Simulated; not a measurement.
Runs of the program on Si. The structure is tetragonal, space group I4/mmm (No. 139). The conventional cell has a = 3.254 Å, b = 3.254 Å, c = 2.641 Å, α = 90.00°, β = 90.00°, γ = 90.00°. Around Si (site symmetry 4/mmm) lie 10 Si at 2.64 to 2.65 Å. This isn't the form of Si at room conditions, which is diamond.

| task | level | cutoff (eV) | pressure (GPa) | V0 of scaled cells (Å³/atom) | B0 (GPa) |
| --- | --- | --- | --- | --- | --- |
| band structure | LDA | 154 | -0.2 | - | - |
| equation of state | PBEsol | - | - | (a) | (c) |
| equation of state | r2SCAN | - | - | 13.96 | 94 |
| band structure | PBEsol | 153 | 1.0 | - | - |
| equation of state | LDA | - | - | 13.95 | (b) |

Alike in all rows: potentials or basis all-electron LAPW, scalar-relativistic; no spin polarisation; cell as given; k mesh 13 × 13 × 13; smearing fermi-dirac 0.05 eV; basis error allowed 0.001 eV/atom.

Fill in the values left out.

(a) 14.11; (b) 96; (c) 97.

Caveats: the cell was scaled at fixed shape and fractional positions, which overstates the stiffness of a crystal with free parameters, most of all of layers and chains (some runs).

Runs at the PBE level aren't shown here.

Wall-clock times: PBEsol band structure, 9 s; LDA band structure, 9.1 s; LDA equation of state, 57 s; PBEsol equation of state, 60 s; r2SCAN equation of state, 70 s. They ran on one thread of Arm Neoverse N1. Each time covers all that its run computed. The hosts were shared, so the times are rough. The program was a development build.
